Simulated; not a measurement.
# Te2Pd (P-3m1): further runs

The runs below take Te2Pd through relaxation of cell and atoms, single point, with RPBE+D4, PBE.

Program: an electronic-structure code. These are calculated values, not measurements. Logs are shortened: lines on timing, memory, paths and dates and some standing lists are left out, and cuts for length are marked.

## 1. Starting point

Symmetry: P-3m1, No. 164, trigonal system. The conventional cell has a = 4.028 Å, b = 4.028 Å, c = 5.118 Å, α = 90.00°, β = 90.00°, γ = 120.00°. Te (site symmetry 3m) has 3 Pd at 2.65 Å as nearest neighbours. Pd (site symmetry -3m) has 6 Te at 2.65 Å as nearest neighbours.

## 2. Relaxation of cell and atoms, RPBE+D4

input.yaml

```yaml
crystal:
  lattice:
    - [4.02799991, 0.0, 0.0]
    - [-2.01399995, 3.48835025, 0.0]
    - [0.0, 0.0, 5.11800006]
  atoms:
    - { symbol: Te, position: [0.3333333333, 0.6666666667, 0.25] }
    - { symbol: Te, position: [0.6666666667, 0.3333333333, 0.75] }
    - { symbol: Pd, position: [0.0, 0.0, 0.0] }
hamiltonian:
  xc: rpbe
  pseudopotentials: { kind: paw }
  dispersion: d4
kpoints:
  mp_grid: { grid: [8, 8, 5] }
scf:
  occupations: { method: fermi_dirac, width: 0.05 }
output:
  forces: true
  stress: true
  eigenvalues: true
relax:
  f_tol: 0.01
  max_steps: 40
  cell: { stress_tol: 0.05 }
```

Potentials or basis: built-in PAW.

Command:

```sh
> dft run input.yaml --threads 2 --pin off --max-ram 5632MiB --backend cpu --events-out ev --progress --plain --runs-dir out
```

Log:

```text
Warning: RAYON_NUM_THREADS=2 ignored (pool sized by the plan → 2); use --threads N
Engine: dft, aarch64-unknown-linux-gnu
Pseudopotentials: kind: paw
Pseudopotential: Te, paw, valence charge 16, recommended cutoff 420 eV (normal), Te.paw
Pseudopotential: Pd, paw, valence charge 18, recommended cutoff 420 eV (normal), Pd.paw
Functional definition: RPBE
  parameter kappa = 0.804
  parameter beta = 0.06672455060314922
  exchange = rpbe_x(kappa = kappa, mu = beta*pi^2/3)
  correlation = pbe_c(beta = beta)
Crystal: 3 atoms, lattice volume = 71.913 Å³
Basis set: ecut = 420 eV, 1409 PW (Γ), exchange–correlation on 54×54×72 points (8 copies of the dense FFT grid, shifted against one another)
Bands: 30, of which v1, the nominal top of the filled ones, is band 25 counted from 1 (24 counted from 0)
Symmetry: 12 space group operations
Space group: P-3m1 (ITA 164), of the structure as read, at distance tolerance 4.2e-5 Å
k-points: 40 of 320
Non-local potential: Te, projectors of the file, l = 0: 2, l = 1: 2, l = 2: 2, l = 3: 2
Non-local potential: Pd, projectors of the file, l = 0: 2, l = 1: 2, l = 2: 2, l = 3: 1
PAW form: soft (Blöchl's): semilocal exchange-correlation on the pseudo side does not see the compensation charge
PAW frozen core: Te, regenerated for the run's functional, and the local potential with it (the file was generated under x = pbe(κ = 0.804, μ = 0.2195149727645171), c = pbe(β = 0.06672455060314922))
PAW frozen core: Pd, regenerated for the run's functional, and the local potential with it (the file was generated under x = pbe(κ = 0.804, μ = 0.2195149727645171), c = pbe(β = 0.06672455060314922))
PAW one-centre angular grid: Te, 590 points (default); XC on 64 Gauss nodes
PAW one-centre angular grid: Pd, 590 points (default); XC on 64 Gauss nodes
Initial density: superposition of atomic densities (neutral atoms: chi_scale 0, normalization atom), corrected by the library's trained network
Initial wavefunctions: pseudopotential atomic-orbital guess
Functional: x = rpbe, c = pbe(β = 0.06672455060314922)
SCF iter   1: F=—  HF=-20961.975031 eV  |F-HF|=—  |Δ(HF+E_count)|=         —  Δρ=1.79e-3  dr2=1.12e-3  ethr=1.77e-3  ⟨swp⟩=6.6  Hψ=5281  notcnv=0
preconditioner: auto → LDOS  [metal: Δε(μ)=0.048 eV  Ē_g=9.042 eV  σ=0.050 eV  W_gap=0.23  n_scr=22 (ndim 8)  ℏωp=20.5 eV  f_vac=0.013  D(μ)=1.95/eV (n_scr^D=20)  β→1.0]
SCF iter   2: F=—  HF=-20961.976915 eV  |F-HF|=—  |Δ(HF+E_count)|=   1.88e-3  Δρ=6.92e-4  dr2=3.36e-4  ethr=2.24e-6  ⟨swp⟩=3.0  Hψ=2694  notcnv=0  defer=2
SCF iter   3: F=—  HF=-20961.976822 eV  |F-HF|=—  |Δ(HF+E_count)|=   9.26e-5  Δρ=2.48e-4  dr2=5.05e-5  ethr=6.73e-7  ⟨swp⟩=2.0  Hψ=2125  notcnv=0  defer=3
SCF iter   4: F=—  HF=-20961.976829 eV  |F-HF|=—  |Δ(HF+E_count)|=   6.42e-6  Δρ=8.59e-5  dr2=3.86e-6  ethr=1.01e-7  ⟨swp⟩=2.0  Hψ=2036  notcnv=0  defer=3
SCF iter   5: F=—  HF=-20961.976830 eV  |F-HF|=—  |Δ(HF+E_count)|=   1.11e-6  Δρ=1.80e-5  dr2=2.75e-7  ethr=7.73e-9  ⟨swp⟩=2.0  Hψ=2036  notcnv=0  defer=3
SCF iter   6: F=-20961.976830 eV  HF=-20961.976830 eV  |F-HF|=1.31e-8  |Δ(HF+E_count)|=   3.29e-7  Δρ=5.65e-6  dr2=2.35e-8  ethr=2.00e-10  ⟨swp⟩=6.6  Hψ=5127  notcnv=0
SCF 1 converged in 6 iterations: F = -20961.976830 eV  dr2 = 2.35e-8
relax step   1: F+E_penalty+E_count = -20961.97683003 eV  Δ(F+E_penalty+E_count) = +0.000e0 eV  max|allowed force component| = 1.146e0 eV/Å  Δτ_max = 0.0000 Å  P = +2.908 GPa  Ω = 71.913 Å³  (6 SCF iters, dr2 threshold 1.00e-7 eV, accepted)
Crystal: 3 atoms, lattice volume = 71.711 Å³
Basis set: ecut = 420 eV, 1397 PW (Γ), exchange–correlation on 54×54×72 points (8 copies of the dense FFT grid, shifted against one another)
Initial density: handed on by an earlier stage of this run
Initial wavefunctions: those handed on with the density
iter 1 solved again at ethr=1.94e-4 eV; its pass at ethr=3.10e-3 eV (dr2=9.68e-2 eV) is discarded
SCF iter   1: F=—  HF=-20962.074087 eV  |F-HF|=—  |Δ(HF+E_count)|=         —  Δρ=1.22e-2  dr2=1.00e-1  ethr=1.94e-4  ⟨swp⟩=1.3  Hψ=6387  notcnv=0
preconditioner: auto → Kerker (q_TF=auto, 2.569 Å⁻¹)  [metal: Δε(μ)=0.067 eV  Ē_g=8.755 eV  σ=0.050 eV  W_gap=0.32  n_scr=22 (ndim 8)  ℏωp=20.6 eV  f_vac=0.004  D(μ)=1.57/eV (n_scr^D=8)]
SCF iter   2: F=—  HF=-20962.066585 eV  |F-HF|=—  |Δ(HF+E_count)|=   7.50e-3  Δρ=5.87e-3  dr2=2.09e-2  ethr=1.94e-4  ⟨swp⟩=2.0  Hψ=1352  notcnv=0
SCF iter   3: F=—  HF=-20962.067195 eV  |F-HF|=—  |Δ(HF+E_count)|=   6.11e-4  Δρ=1.25e-3  dr2=9.39e-4  ethr=4.18e-5  ⟨swp⟩=2.0  Hψ=1438  notcnv=0
SCF iter   4: F=—  HF=-20962.067495 eV  |F-HF|=—  |Δ(HF+E_count)|=   3.00e-4  Δρ=2.50e-4  dr2=7.26e-5  ethr=1.88e-6  ⟨swp⟩=2.0  Hψ=1630  notcnv=0
SCF iter   5: F=—  HF=-20962.067544 eV  |F-HF|=—  |Δ(HF+E_count)|=   4.91e-5  Δρ=8.73e-5  dr2=9.51e-6  ethr=1.45e-7  ⟨swp⟩=2.0  Hψ=1613  notcnv=0
SCF iter   6: F=—  HF=-20962.067551 eV  |F-HF|=—  |Δ(HF+E_count)|=   6.84e-6  Δρ=3.35e-5  dr2=1.36e-6  ethr=1.90e-8  ⟨swp⟩=2.0  Hψ=1660  notcnv=0
[... 7 lines left out ...]
SCF iter   2: F=—  HF=-20962.117604 eV  |F-HF|=—  |Δ(HF+E_count)|=   2.97e-3  Δρ=2.57e-3  dr2=6.48e-3  ethr=5.70e-5  ⟨swp⟩=1.1  Hψ=1203  notcnv=0
SCF iter   3: F=—  HF=-20962.117024 eV  |F-HF|=—  |Δ(HF+E_count)|=   5.80e-4  Δρ=5.46e-4  dr2=3.18e-4  ethr=1.30e-5  ⟨swp⟩=1.7  Hψ=1264  notcnv=0
[... 16 lines left out ...]
SCF 4 converged in 6 iterations: F = -20962.118583 eV  dr2 = 2.70e-8
relax step   4: F+E_penalty+E_count = -20962.11858302 eV  Δ(F+E_penalty+E_count) = -1.539e-3 eV  max|allowed force component| = 8.359e-3 eV/Å  Δτ_max = 0.0005 Å  P = +0.234 GPa  Ω = 70.163 Å³  energy of the carried Pulay correction = +4.725e-4 eV  (6 SCF iters, dr2 threshold 3.00e-7 eV, accepted)
Crystal: 3 atoms, lattice volume = 70.340 Å³
iter 1 solved again at ethr=1.76e-7 eV; its pass at ethr=3.10e-3 eV (dr2=8.81e-5 eV) is discarded
SCF iter   1: F=—  HF=-20962.118673 eV  |F-HF|=—  |Δ(HF+E_count)|=         —  Δρ=2.93e-4  dr2=1.16e-4  ethr=1.76e-7  ⟨swp⟩=2.0  Hψ=5775  notcnv=0
preconditioner: auto → Kerker (q_TF=auto, 2.577 Å⁻¹)  [metal: Δε(μ)=0.045 eV  Ē_g=8.922 eV  σ=0.050 eV  W_gap=0.22  n_scr=22 (ndim 8)  ℏωp=20.8 eV  f_vac=0.006  D(μ)=1.72/eV (n_scr^D=8)]
SCF iter   2: F=—  HF=-20962.118669 eV  |F-HF|=—  |Δ(HF+E_count)|=   3.74e-6  Δρ=1.42e-4  dr2=3.21e-5  ethr=1.76e-7  ⟨swp⟩=1.0  Hψ=1200  notcnv=0
SCF iter   3: F=—  HF=-20962.118665 eV  |F-HF|=—  |Δ(HF+E_count)|=   4.56e-6  Δρ=3.40e-5  dr2=2.01e-6  ethr=6.41e-8  ⟨swp⟩=1.4  Hψ=1236  notcnv=0
iter 4 did not close the SCF: its close was put off for the readings that it lacked (scf_convergence_deferred on its scf_iter line)
SCF iter   4: F=-20962.118664 eV  HF=-20962.118664 eV  |F-HF|=1.38e-8  |Δ(HF+E_count)|=   2.21e-7  Δρ=8.40e-6  dr2=4.74e-8  ethr=4.02e-9  ⟨swp⟩=2.0  Hψ=1478  notcnv=0
iter 5 did not close the SCF: its close was put off for the readings that it lacked (scf_convergence_deferred on its scf_iter line)
SCF iter   5: F=-20962.118664 eV  HF=-20962.118664 eV  |F-HF|=3.37e-9  |Δ(HF+E_count)|=  2.33e-10  Δρ=2.26e-6  dr2=6.46e-9  ethr=9.47e-11  ⟨swp⟩=2.0  Hψ=1640  notcnv=0
SCF iter   6: F=-20962.118664 eV  HF=-20962.118664 eV  |F-HF|=2.69e-10  |Δ(HF+E_count)|=  6.11e-10  Δρ=7.69e-7  dr2=5.63e-10  ethr=1.29e-11  ⟨swp⟩=2.3  Hψ=3534  notcnv=0
SCF 5 converged in 6 iterations: F = -20962.118664 eV  dr2 = 5.63e-10
relax step   5: F+E_penalty+E_count = -20962.11866446 eV  Δ(F+E_penalty+E_count) = -8.144e-5 eV  max|allowed force component| = 1.241e-3 eV/Å  Δτ_max = 0.0008 Å  P = +0.010 GPa  Ω = 70.340 Å³  energy of the carried Pulay correction = +4.242e-4 eV  (6 SCF iters, dr2 threshold 1.68e-7 eV, accepted)
Initial wavefunctions: pseudopotential atomic-orbital guess (no wavefunctions were taken with the density)
iter 1 solved again at ethr=3.17e-8 eV; its pass at ethr=3.10e-3 eV (dr2=1.59e-5 eV) is discarded
SCF iter   1: F=—  HF=-20962.118212 eV  |F-HF|=—  |Δ(HF+E_count)|=         —  Δρ=4.39e-5  dr2=2.26e-7  ethr=3.17e-8  ⟨swp⟩=4.1  Hψ=8847  notcnv=0
preconditioner: auto → Kerker (q_TF=auto, 2.577 Å⁻¹)  [metal: Δε(μ)=0.044 eV  Ē_g=8.920 eV  σ=0.050 eV  W_gap=0.21  n_scr=22 (ndim 8)  ℏωp=20.8 eV  f_vac=0.006  D(μ)=1.73/eV (n_scr^D=8)]
SCF iter   2: F=—  HF=-20962.118222 eV  |F-HF|=—  |Δ(HF+E_count)|=   9.84e-6  Δρ=2.21e-5  dr2=6.29e-8  ethr=4.52e-10  ⟨swp⟩=2.0  Hψ=2156  notcnv=0
SCF iter   3: F=—  HF=-20962.118222 eV  |F-HF|=—  |Δ(HF+E_count)|=   1.26e-7  Δρ=4.00e-6  dr2=2.92e-9  ethr=1.26e-10  ⟨swp⟩=2.0  Hψ=2169  notcnv=0
SCF iter   4: F=—  HF=-20962.118222 eV  |F-HF|=—  |Δ(HF+E_count)|=   5.24e-9  Δρ=5.02e-7  dr2=1.08e-10  ethr=5.84e-12  ⟨swp⟩=2.0  Hψ=1640  notcnv=0
iter 5 did not close the SCF: its close was put off for the readings that it lacked (scf_convergence_deferred on its scf_iter line)
SCF iter   5: F=-20962.118222 eV  HF=-20962.118222 eV  |F-HF|=3.64e-12  |Δ(HF+E_count)|=  4.73e-11  Δρ=1.05e-7  dr2=9.95e-12  ethr=1.00e-12  ⟨swp⟩=1.0  Hψ=1200  notcnv=0
SCF iter   6: F=-20962.118222 eV  HF=-20962.118222 eV  |F-HF|=3.64e-12  |Δ(HF+E_count)|=  3.64e-12  Δρ=4.08e-8  dr2=2.18e-12  ethr=1.00e-12  ⟨swp⟩=5.2  Hψ=5397  notcnv=0
SCF 6 converged in 6 iterations: F = -20962.118222 eV  dr2 = 2.18e-12
relax step   6: F+E_penalty+E_count = -20962.11822218 eV  Δ(F+E_penalty+E_count) = +4.423e-4 eV  max|allowed force component| = 1.200e-3 eV/Å  Δτ_max = 0.0000 Å  P = +0.013 GPa  Ω = 70.340 Å³  stress off target by 2.47e-2 GPa  SCF on the basis re-selected at this cell (its energy is not comparable with the rows above)  (6 SCF iters)
basis re-selected at this cell: Δ(F+E_penalty+E_count) = +4.423e-4 eV, ΔP = +0.003 GPa vs the last step (what re-selecting the basis moved, of the pressure what is left beyond the Pulay correction that the steps carried, after the strain that the cell walked since its last selection, with what the two solves' SCF thresholds leave and, on support functions, any second-order correction that the steps lacked; it is no measure of the basis error at this ecutwfc). This SCF's stress stands 2.47e-2 GPa from its target on what of the cell is left free (relax.cell.stress_tol is 5.00e-2 GPa) and its largest allowed force component is 1.20e-3 eV/Å (relax.f_tol is 1.00e-2 eV/Å): within both
SCF converged after 6 iterations
Free energy (F): -20962.118222 eV
Harris-Foulkes:  -20962.118222 eV  (|F-HF|=3.64e-12)
Internal energy: -20962.104448 eV  (E = F + TS)
E sigma→0 (E₀):  -20962.111335 eV
Entropy (-TS):   -0.013774 eV (-4.591 meV/atom)
Fermi energy:    13.690860 eV
--- Per-component energies (eV) ---
  E_band       = -648.060869
  E_kinetic    = 877.141682
  E_local      = -4519.797519  (includes V_loc(G=0)·N_el)
  E_nonlocal   = -406.770339
  E_hartree    = 2455.484030
  E_xc         = -419.254138
  E_vxc        = -421.811404  (∫ρ·V_xc dr)
  E_paw        = -13100.417803  (= ΣΔE_a)
  E_vpaw       = -1087.791262  (= ΣTr[D̂ρ^β])
  E_aug_tail   = -0.000154  (compensation charges beyond the density's cutoff)
  E_ewald      = -5845.152988
  E_disp       = -3.150408  (pairwise vdW)
  E_core_change = -0.186810  (= ΣΔE_core)
  E_smearing   = -0.013774  (= −TS)
  E_closure    = -0.000000  (closes the sum)
  Σ components = -20962.118222   (vs F -20962.118222, Δ=0.00e0)
--- Forces (eV/Å), atoms counted from 1 ---
  atom   1  Te    -0.00000000     0.00000000     0.00120030
  atom   2  Te     0.00000000    -0.00000000    -0.00120030
  atom   3  Pd     0.00000000     0.00000000     0.00000000
  max |Σ_I F_I| component: 5.78e-19 eV/Å
--- Stress (GPa, compression-positive) ---
        0.024710      -0.000000       0.000000
       -0.000000       0.024710       0.000000
        0.000000       0.000000      -0.009601
  P = ⅓ Tr σ = 0.0133 GPa (0.133 kbar)
--- Band table (eV; the first three rows and the last of 40) ---
  k-point 0: bands = ["-71.4166", "-37.1763", "-37.1763", "-37.1228", "-23.7533", "-23.7533", "-23.7475", "-23.7359", "-23.7206", "-23.7206", "-23.7080", "-23.7080", "-23.7044", "-23.7044", "-0.0702", "3.6569", "7.4611", "8.6664", "8.6664", "10.3112", "10.3112", "11.3013", "13.6507", "13.6507", "14.0982", "14.0982", "15.5149", "16.9115", "19.0523", "20.1950"]
  k-point 1: bands = ["-71.4166", "-37.1763", "-37.1763", "-37.1229", "-23.7515", "-23.7515", "-23.7474", "-23.7359", "-23.7238", "-23.7238", "-23.7063", "-23.7063", "-23.7046", "-23.7046", "0.1412", "2.9689", "8.2850", "8.7178", "8.7178", "10.2952", "10.2952", "11.3577", "13.0706", "13.0706", "14.7514", "14.7981", "14.7981", "17.1115", "19.6303", "19.8536"]
  k-point 2: bands = ["-71.4166", "-37.1763", "-37.1763", "-37.1229", "-23.7479", "-23.7479", "-23.7472", "-23.7359", "-23.7291", "-23.7291", "-23.7050", "-23.7050", "-23.7043", "-23.7043", "0.7456", "1.8196", "8.8059", "8.8059", "9.5700", "10.2749", "10.2749", "11.6164", "12.5953", "12.5953", "13.2546", "15.5425", "15.5425", "18.1448", "19.3129", "19.3129"]
  k-point 39: bands = ["-71.4165", "-37.1787", "-37.1779", "-37.1227", "-23.7491", "-23.7470", "-23.7444", "-23.7305", "-23.7272", "-23.7219", "-23.7103", "-23.7074", "-23.7065", "-23.7023", "2.1518", "2.4157", "7.7940", "7.9716", "9.0081", "9.7695", "10.1491", "10.4029", "10.5465", "11.0688", "11.3605", "15.7368", "16.3301", "20.0277", "20.2330", "21.5311"]
--- Relaxed structure (5 steps of the walk, 5 accepted, 1 SCFs on fresh bases) ---
  F+E_penalty+E_count = -20962.11822218 eV   max|allowed force component| = 1.200e-3 eV/Å   (the final SCF, on the basis selected at the relaxed cell)
  cell:  # Å, volume = 70.3398 Å³
    - [4.025746718824654, -2.8851365967786568e-9, -1.1022675848569045e-17]
    - [-2.0128733569137256, 3.4863989291465685, 8.267006886996894e-18]
    - [-1.4005475891519618e-17, 4.043032649759044e-18, 5.011613777143117]
  atoms:
    - { symbol: Te, position: [0.33333333333333337, 0.6666666666666667, 0.2762009254881188] }
    - { symbol: Te, position: [0.6666666666666666, 0.3333333333333333, 0.7237990745118811] }
    - { symbol: Pd, position: [1.5626359646993547e-34, 3.067241098028077e-36, -3.530683078595301e-21] }
```

Run time: 14 s. Hardware: 2 threads of Arm Neoverse V2, shared host; peak memory 0.39 GiB.

Results:

- Free energy: -20962.1182 eV
- Relaxed volume: 23.45 Å³/atom
- Relaxed cell: a = 4.026 Å, b = 4.026 Å, c = 5.012 Å, α = 90.00°, β = 90.00°, γ = 120.00°
- Space group after relaxing (to 0.05 Å): P-3m1 (No. 164)
- Energy gained by relaxing: 47.1 meV/atom
- Ionic steps: 6
- Pressure after relaxing: 0.0 GPa
- Band gap on the k mesh: none (metal or under the smearing width)

Step by step:
```csv
step,energy change (eV),largest force (eV/Å),volume (Å³)
1,0.0000,1.1464,71.91
2,-0.0907,0.6242,71.71
3,-0.1402,0.0415,70.91
4,-0.1418,0.0084,70.16
5,-0.1418,0.0012,70.34
6,-0.1414,0.0012,70.34
```

Final structure:
```
Te Pd
1.0
     4.02575    0.00000    0.00000
    -2.01287    3.48640    0.00000
     0.00000    0.00000    5.01161
Te Pd
2 1
Direct
  0.33333 0.66667 0.27620
  0.66667 0.33333 0.72380
  0.00000 0.00000 0.00000
```

Caveat: the plane-wave basis is chosen anew once the cell has moved, so the energies of steps on either side of that aren't comparable; pairwise dispersion overbinds metals, which lowers pressure and volume; the PAW data sets come from PBE, with cores solved anew for the run's functional, which leaves a small shift of forces and pressure.

## 3. Single point, PBE

Changes to input.yaml since step 2:

```diff
@@ -10,5 +10,4 @@
 hamiltonian:
-  xc: rpbe
+  xc: pbe
   pseudopotentials: { kind: paw }
-  dispersion: d4
 kpoints:
@@ -21,5 +20,5 @@
   eigenvalues: true
-relax:
-  f_tol: 0.01
-  max_steps: 40
-  cell: { stress_tol: 0.05 }
+  write_density: true
+  write_potential: true
+  elf: true
+  volumetric_format: npy
```

Potentials or basis: built-in PAW.

Command:

```sh
> dft run input.yaml --threads 2 --pin off --max-ram 5632MiB --backend cpu --events-out ev --progress --plain --runs-dir out
```

It took 2.7 s on 2 threads of Arm Neoverse V2, shared host; peak memory 0.37 GiB.

The run converged. Its results:

| Property | Result |
| --- | --- |
| Free energy | -20933.6085 eV |
| Pressure | 7.5 GPa |
| Largest force | 1.002 eV/Å |
| Band gap on the k mesh | none (metal or under the smearing width) |

Forces in eV/Å, atoms in the order of the input:
```
Te   0.000  0.000  1.002
Te   0.000  0.000 -1.002
Pd   0.000  0.000  0.000
```

Stress tensor (GPa, compression positive):
```
8.09 0.00 0.00
0.00 8.09 0.00
0.00 0.00 6.44
```

Levels at points of the mesh, in eV from the Fermi level:
```tsv
k point	band 22	band 23	band 24	band 25	band 26	band 27	band 28	band 29
(0.00, 0.00, 0.00)	-2.46	-0.23	-0.23	0.82	0.82	1.75	2.96	5.27
(0.00, -0.50, 0.00)	-3.46	-3.30	-3.03	-2.55	0.12	2.37	3.72	5.87
```

Caveat: forces of over 1 eV/Å show positions far from the minimum, so gaps and moduli don't describe the material at rest.
